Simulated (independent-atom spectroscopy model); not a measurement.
## Microprobe k-ratios of RuN

Material: RuN, density 8.039 g/cm³ (from a DFT-relaxed cell). k-ratios are calculated against notional pure-element standards by Monte Carlo with 8000 tracks; absorption is included, secondary fluorescence is not, and H to Be give no line. Absorption of lines under 1 keV comes from tables that are poor there, so their k-ratios are uncertain by tens of per cent; lines near an edge of the matrix are ill-defined too.

Input settings:

```yaml
task: "epma"
elements: ["Ru", "N"]
counts: [1, 1]
density: 8.039   # g/cm^3
beam_energy: 20.0   # keV
take_off_angle: 52.5   # deg
```

Beam 20 keV at normal incidence, take-off angle 52.5°.

```
 line  mass share (%)  k-ratio  k / mass fraction  escaping fraction  mean depth (nm)
Ru Lα            87.8    0.851               0.97               0.83              340
 N Kα            12.2   0.0185               0.15               0.06              380
```

Run: 0.70 s of CPU time on 1 thread of Intel(R) Xeon(R) Processor @ 2.60GHz (shared host), peak memory 0.87 GiB. The time includes the standards where they had not yet been cached.
